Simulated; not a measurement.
A run of the program is set up as follows.

The input input.yaml:

```yaml
crystal:
  lattice:
    - [-2.2236166581, 2.2236166581, 5.0517630417]
    - [2.2236166581, -2.2236166581, 5.0517630417]
    - [2.2236166581, 2.2236166581, -5.0517630417]
  atoms:
    - { symbol: Ir, position: [0.23877015, 0.23877015, 0.0] }
    - { symbol: La, position: [0.57852601, 0.57852601, 0.0] }
    - { symbol: Ge, position: [0.00048547, 0.00048547, 0.0] }
    - { symbol: Ge, position: [0.84262793, 0.34262793, 0.5] }
    - { symbol: Ge, position: [0.34262793, 0.84262793, 0.5] }
hamiltonian:
  xc: lda
  pseudopotentials: { kind: paw }
kpoints:
  mp_grid: { grid: [8, 8, 8] }
scf:
  occupations: { method: fermi_dirac, width: 0.05 }
output:
  forces: true
  stress: true
  eigenvalues: true
relax:
  f_tol: 0.01
  max_steps: 40
  cell: { stress_tol: 0.05 }
```

Potentials or basis: built-in PAW.

The run is started by

```console
$ dft run input.yaml --threads 2 --pin off --max-ram 5632MiB --backend cpu --events-out ev --progress --plain --runs-dir out
```

(1) What does it give for the relaxed volume?

(2) What does it give for the space group after relaxing (to 0.05 Å)?

(3) Predict the band gap on the k mesh.

Results:

(1) 19.14 Å³/atom.

(2) I4mm (No. 107).

(3) none (metal or under the smearing width).

Caveat: the PAW data sets come from PBE, with cores solved anew for the run's functional, which leaves a small shift of forces and pressure.
